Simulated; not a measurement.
## InTe: the effect of functional

InTe:

```
CELL_PARAMETERS angstrom
3.90807 0.00000 0.00000
0.00000 3.90807 0.00000
0.00000 0.00000 3.90807
ATOMIC_POSITIONS crystal
Te 0.50000 0.50000 0.50000
In 0.00000 0.00000 0.00000
```

The cell comes from a database or a generator and needn't be the stable form of this composition.

The cell isn't the ideal one: volume scaled by 1.02.

Alike in all runs:

```yaml
Program: an electronic-structure code
Task: single point
Potentials_or_basis: built-in PAW
Cutoff: "420 eV (not typed: the program's choice for these potentials)"
k_mesh: 7 × 7 × 7
Occupations: fermi-dirac, width 0.05 eV
Spin: no spin polarisation
```

```csv
functional,pressure (GPa)
LDA,-4.3
PBE,-0.6
PBEsol,?
```

**Question.** What does the run with functional PBEsol give?

**Answer.** Pressure -3.2 GPa.

Caveats: the PAW data sets come from PBE, with cores solved anew for the run's functional, which leaves a small shift of forces and pressure (some runs).

Timing: 3 timed runs behind this (inputs of 2 atoms) needed 1.9 to 2.2 s of wall time each, on 2 threads of Intel Xeon at 2.5 GHz (Skylake/Cascade Lake). The hosts were shared with other jobs. The program was a development build.
